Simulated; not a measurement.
SiO2 with sulfur replacing O: Gradients around a point defect

Defect: sulfur replacing O, neutral cell, 54 atoms; a supercell of SiO2 (quartz type, P3_121) built from a structure deposited in the COD, with the ions relaxed around the defect (PBE).

```
CELL_PARAMETERS angstrom
7.16250 4.13527 0.00000
-7.16250 4.13527 0.00000
0.00000 0.00000 10.60920
ATOMIC_POSITIONS crystal
Si 0.14224 0.82019 0.41938
Si 0.15248 0.85225 0.91721
Si 0.48576 0.51573 0.41908
Si 0.48984 0.52252 0.91509
Si 0.81115 0.18171 0.41626
Si 0.82539 0.17716 0.91844
Si 0.16209 0.30837 0.07438
Si 0.14955 0.30910 0.58206
Si 0.48654 0.96710 0.08500
Si 0.48205 0.96948 0.58415
Si 0.82059 0.64079 0.08392
Si 0.80544 0.61593 0.58926
Si 0.38235 0.20124 0.23832
Si 0.36127 0.18520 0.75048
Si 0.69342 0.84586 0.25208
Si 0.70361 0.85345 0.74615
Si 0.03087 0.50859 0.24703
Si 0.02786 0.51259 0.75705
S 0.17026 0.07303 0.36984
O 0.23045 0.06247 0.86687
O 0.57305 0.73035 0.37432
O 0.57534 0.73398 0.86464
O 0.89540 0.39162 0.36344
O 0.90961 0.39324 0.87881
O 0.27303 0.20027 0.11067
O 0.22576 0.17773 0.63806
O 0.55463 0.82697 0.13712
O 0.56881 0.84350 0.63219
O 0.90178 0.50938 0.13219
O 0.87493 0.48265 0.64998
O 0.27520 0.84322 0.03380
O 0.27165 0.82685 0.53631
O 0.61009 0.51077 0.03232
O 0.59220 0.49204 0.54059
O 0.95153 0.16075 0.02981
O 0.93619 0.17833 0.53357
O 0.51168 0.40890 0.29731
O 0.49765 0.39540 0.80119
O 0.81527 0.06013 0.29765
O 0.83499 0.06518 0.79550
O 0.17350 0.71676 0.29965
O 0.15741 0.72755 0.80061
O 0.50359 0.10411 0.20155
O 0.48773 0.09988 0.70013
O 0.82834 0.77122 0.20062
O 0.83184 0.77130 0.69364
O 0.15713 0.42263 0.19726
O 0.16276 0.44347 0.69808
O 0.27378 0.44408 0.46597
O 0.27761 0.45291 0.96100
O 0.60049 0.10425 0.46738
O 0.61469 0.09612 0.96940
O 0.92727 0.71804 0.46554
O 0.94190 0.77367 0.96768
```

Sites (sets of like atoms) are named by element and the number of their first atom in this list.

The defect sits at fractional position (0.1703, 0.0730, 0.3698).

All values are calculated (DFT, PBE, plane waves and PAW (field gradients read without the response of the frozen cores, which leaves them typically 4 to 6 % off), scalar-relativistic, 420 eV cutoff, Γ-centred 3×3×2 k-points, Fermi–Dirac smearing 0.01 eV), not measured.

V_zz is the principal component of the electric field gradient with the largest magnitude, η = (V_xx − V_yy)/V_zz and C_Q = eQV_zz/h.

Moments used: Q(33S) = -69.40 mb; Q(17O) = -25.58 mb. A dash for C_Q marks nuclei without such a moment.

Problem. What gradients do the nuclei at and around the defect feel?

Solution. The run is not spin-polarised.

```
site  atoms alike  distance (Å)  to the next image (Å)  V_zz (10²¹ V/m²)     η  C_Q (MHz)
   S            1          0.00                   8.27            -13.03  0.59       21.9
 Si1            1          2.05                   6.32              0.83  0.49          –
Si13            1          2.07                   7.03             -1.38  0.65          –
 O53            1          2.79                   5.94              8.94  0.30      -5.53
 O37            1          2.90                   5.52              8.98  0.33      -5.55
 O25            1          2.91                   7.82              8.60  0.47      -5.32
 O49            1          2.93                   5.77              9.24  0.40      -5.71
 O26            1          2.94                   7.80              9.46  0.28      -5.85
 O39            1          2.98                   5.44              9.18  0.29      -5.68
 O36            1          3.03                   6.20              9.38  0.32      -5.80
 Si8            1          3.04                   6.63             -0.74  0.37          –
 O41            1          3.05                   5.36              8.37  0.50      -5.18
Si18            1          5.86                   5.98             -0.63  0.83          –
 O22            1          6.77                   6.86              8.89  0.35      -5.50
```

The nearest sites are listed, then the nearest (where missing) and the farthest of each element: 14 of 54 sites, with |V_zz| up to 9.31 on the others.

In the pure host the sites of O and Si aren't cubic and carry a gradient already, which isn't given here, so their values aren't the defect's effect alone.

The impurity has 2 Si at 2.05–2.07 Å, angle 109°. It stands 0.6 Å off the host's site.

The defect repeats with the cell of 54 atoms, so it feels its images. Si18 and O22 lie about as near to a second image as to the first, so V_zz and η there (zeros too) aren't those beside a lone defect. The cell keeps the host's lattice, and with the defect in it the PBE pressure is 8 GPa.

The relaxation (7 steps) took 74 s of wall time (4.8 min of CPU time) and 3.3 GiB at its peak, on 4 threads of AMD EPYC 9R45 96-Core Processor (Zen 5) (x86_64; 8 cores open to the job, memory cap 8.0 GiB, no GPU), a shared host with a load of 0.5 a core.
